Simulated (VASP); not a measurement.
Set up this calculation in VASP 6.6.1, as the native input.

```yaml
Task: single point
Functional: PBEsol
Potentials_or_basis: VASP PAW PBE potentials, release 64 (Ti_sv, Ta_pv)
Cutoff: 520 eV
k_mesh: 18 × 18 × 10
Occupations: gaussian, width 0.15 eV
Spin: no spin polarisation
Dipole_correction: no
Further_INCAR_settings: ALGO = Fast; EDIFF = 1e-06; NBANDS = 18
```

The structure of TaTi lies in POSCAR:

```
TaTi
1.0
    1.6328756750     -2.5559605731      0.0000000000
    1.6328756750      2.5559605731      0.0000000000
    0.0000000000      0.0000000000      4.6841286900
Ti Ta
1 1
Direct
    0.5000000000      0.5000000000      0.5000000000
    0.0000000000      0.0000000000      0.0000000000
```

The cell comes from a database or a generator and needn't be the stable form of this composition.

The cell isn't the ideal one: strain +0.1125 x Voigt [0, 1, 0, 0, 0, 0], atoms carried along.

The input as run:

INCAR

```
SYSTEM = TaTi
  ALGO = Fast
  EDIFF = 1E-6
  ENCUT = 520
  GGA = PS
  ISIF = 2
  ISMEAR = 0
  LASPH = .TRUE.
  LCHARG = .FALSE.
  LREAL = .FALSE.
  LWAVE = .FALSE.
  NBANDS = 18
  NELM = 80
  PREC = Accurate
  SIGMA = 0.15
```

KPOINTS

```
k-points
0
G
  18 18 10
  0 0 0
```

Potentials or basis: VASP PAW PBE potentials, release 64 (Ti_sv, Ta_pv).

Command:

```sh
$ cat potpaw_PBE.64/Ti_sv/POTCAR potpaw_PBE.64/Ta_pv/POTCAR > POTCAR
$ mpirun -np 1 vasp_std > vasp.out
```

Results of the run:

| Quantity | Value |
| --- | --- |
| Pressure | -17.0 GPa |
| Band gap on the k mesh | none (metal or under the smearing width) |

Caveat: so large a pressure means that the cell lies far from this level's equilibrium, or that cutoff or potentials fall short; the potentials were made for another functional, which shifts forces and pressure.

Run time: 7.2 min on 1 thread of Intel(R) Xeon(R) Platinum 8488C (Sapphire Rapids), on a shared host, peak memory 0.49 GiB.
